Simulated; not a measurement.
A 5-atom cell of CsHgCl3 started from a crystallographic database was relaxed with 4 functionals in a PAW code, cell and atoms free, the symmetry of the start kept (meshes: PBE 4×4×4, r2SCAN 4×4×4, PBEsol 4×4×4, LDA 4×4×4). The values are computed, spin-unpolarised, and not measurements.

The r2SCAN result:
```
Cs Hg Cl
1.0
     5.32249    0.00000    0.00000
     0.00000    5.32249    0.00000
     0.00000    0.00000    5.32249
Cs Hg Cl
1 1 3
Direct
  0.00000 0.00000 0.00000
  0.50000 0.50000 0.50000
  0.00000 0.50000 0.50000
  0.50000 0.00000 0.50000
  0.50000 0.50000 0.00000
```

It is cubic, Pm-3m (No. 221); conventional cell a = 5.322 Å, 30.16 Å³ an atom. Cs is surrounded by 12 Cl at 3.76 Å; Hg is surrounded by 6 Cl at 2.66 Å; Cl is surrounded by 2 Hg at 2.66 Å and 4 Cs at 3.76 Å.

Question: Order the functionals by the relaxed volume, smallest first.
A. LDA
B. r2SCAN
C. PBE
D. PBEsol

Answer: A (27.80 Å³/atom), D (29.24 Å³/atom), B (30.16 Å³/atom), C (31.41 Å³/atom).

Question: How does the cell change with LDA?

Answer: a = 5.180 Å; the volume differs by -7.8 % from r2SCAN's. Around Cs lie 12 Cl at 3.66 Å; around Hg lie 6 Cl at 2.59 Å; around Cl lie 2 Hg at 2.59 Å and 4 Cs at 3.66 Å.

Question: What lattice does PBEsol give?

Answer: a = 5.268 Å; the volume differs by -3.0 % from r2SCAN's. Around Cs lie 12 Cl at 3.72 Å; around Hg lie 6 Cl at 2.63 Å; around Cl lie 2 Hg at 2.63 Å and 4 Cs at 3.72 Å.

Question: Held at the r2SCAN cell, what mean stress do LDA and PBE find, and does its sign point to their own minimum?

Answer: Yes. LDA -2.71 GPa, and its relaxed volume is -7.8 % from r2SCAN's; PBE +1.30 GPa, and its relaxed volume is +4.2 % from r2SCAN's. Compression counts positive, so a positive stress asks for a larger cell.

The cell is metallic with PBE, r2SCAN, PBEsol, LDA, and these meshes limit the relaxed cells of a metal.

Wall times with 5 atoms in the input: LDA single point, 2.4 s; PBE band structure, 3.9 s; PBE relaxation, 4.8 s; LDA relaxation, 5.4 s; PBEsol relaxation, 5.9 s; r2SCAN relaxation, 12 s. They ran on 2 threads of AMD EPYC 7R13 (Zen 3). Launch command: `dft run input.yaml --threads 2 --pin off --max-ram 29491MiB --backend cpu --events-out ev --progress --plain --runs-dir out`. The times give a sense of scale, and aren't a controlled comparison. The hosts were shared with other jobs. The program was a development build.
